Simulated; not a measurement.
# ZnPt$_{3}$: strain energy, fitted

ZnPt$_{3}$, Pm-3m, a = 3.875 Å. The structure is a COD entry; whether it is the stable form wasn't checked. The program: PBEsol, PAW, 420 eV, Γ-centred 14×14×14 mesh on 4 atoms, Gaussian smearing 0.10 eV; no spin polarisation. Series: uniaxial strain along a, with b, c and atoms relaxed; x is the strain in per cent. y is the free energy over the unstrained cell, V0 = 14.543 Å³/atom.

| x (%) | y (meV/atom) |
| --- | --- |
| -3.0 | ? |
| -2.0 | 2.65 |
| -1.0 | 0.67 |
| 0.0 | 0.00 |
| 1.0 | 0.65 |
| 2.0 | 2.62 |
| 3.0 | 5.93 |

Question: Fit y = c2 x² + c3 x³ to the other rows, turn c2 into a modulus, and predict the missing energy.

Answer: Least squares on the rows shown. y = 0.6604 x² − 0.0007389 x³. In eV per unit strain² c2 is 6.604; this is Young's modulus along the axis (E = ½ Y V0 ε²): 2 × 6.604 × 160.2 / (14.543) = 145 GPa. At x = -3.0 the fit asked for gives 5.96 meV/atom. The run gave 5.87 meV/atom, so the fit is 0.09 meV/atom too high, a small miss on the scale of the series.

Spin–orbit coupling is left out, which can shift energies with elements as heavy as these.

Wall time of the runs with 4 atoms in the input, where recorded: PBEsol single point, 13 s on one thread of Arm Neoverse V1; PBEsol cell relaxation (6 runs), 2 to 2.6 min each on one thread of Arm Neoverse V2. The times give a sense of scale, and aren't a controlled comparison. The hosts were shared, so the times are rough. The program was a development build.
